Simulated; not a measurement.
Structure: MgF2 (Pa-3) from a database structure, at its r2SCAN minimum. The symmetry is Pa-3 (No. 205, cubic); a = 4.935 Å in the conventional setting, 10.02 Å³ an atom. Around Mg lie 6 F at 2.02 Å; around F lie 3 Mg at 2.02 Å.

3 runs of the program on this cell differ in the functional (and in the settings that go with it). Levels are in eV from each run's valence top; v1 is the last filled band, c1 the first empty one.

Run A, mean stress 0.0 GPa (compression positive):

| point | v2 | v1 | c1 | c2 |
| --- | --- | --- | --- | --- |
| M | -0.28 | -0.28 | 11.96 | 11.96 |
| R | -0.50 | -0.50 | 13.09 | 13.09 |
| X | -0.07 | -0.07 | 10.35 | 10.35 |
| Γ | 0.00 | 0.00 | 8.03 | 13.83 |

Run B, mean stress +1.2 GPa (compression positive):

| point | v2 | v1 | c1 | c2 |
| --- | --- | --- | --- | --- |
| M | -0.29 | -0.29 | 13.38 | 13.38 |
| R | -0.53 | -0.53 | 14.53 | 14.53 |
| X | -0.08 | -0.08 | 11.75 | 11.75 |
| Γ | 0.00 | 0.00 | 9.40 | 15.26 |

Run C, mean stress +1.1 GPa (compression positive):

| point | v2 | v1 | c1 | c2 |
| --- | --- | --- | --- | --- |
| M | -0.30 | -0.30 | 14.16 | 14.16 |
| R | -0.54 | -0.54 | 15.30 | 15.30 |
| X | -0.08 | -0.08 | 12.52 | 12.52 |
| Γ | 0.00 | 0.00 | 10.15 | 16.03 |

**Question.** Match the runs to r2SCAN, HSE06, PBE0.

**Answer.** A is r2SCAN, B is HSE06, C is PBE0. In order of the gap: r2SCAN 8.03, HSE06 9.40, PBE0 10.15 eV. The stress vanishes for r2SCAN, which relaxed the cell.

No spin polarisation and no zero-point or thermal motion.

The stress of a hybrid is loosely converged in these runs.

The meshes of the hybrids are coarse, so their gaps aren't converged to the digits shown.

Wall times with 12 atoms in the input: r2SCAN single point, 16 s; PBE band structure, 16 s; PBE relaxation, 17 s; r2SCAN relaxation, 23 s; PBE0 single point, 30 s; HSE06 single point, 57 s. They ran on one NVIDIA H100 GPU, with 2 threads of AMD EPYC 7R13 (Zen 3). Each time covers all that its run computed. The hosts were shared, so the times are rough. The program was a development build.
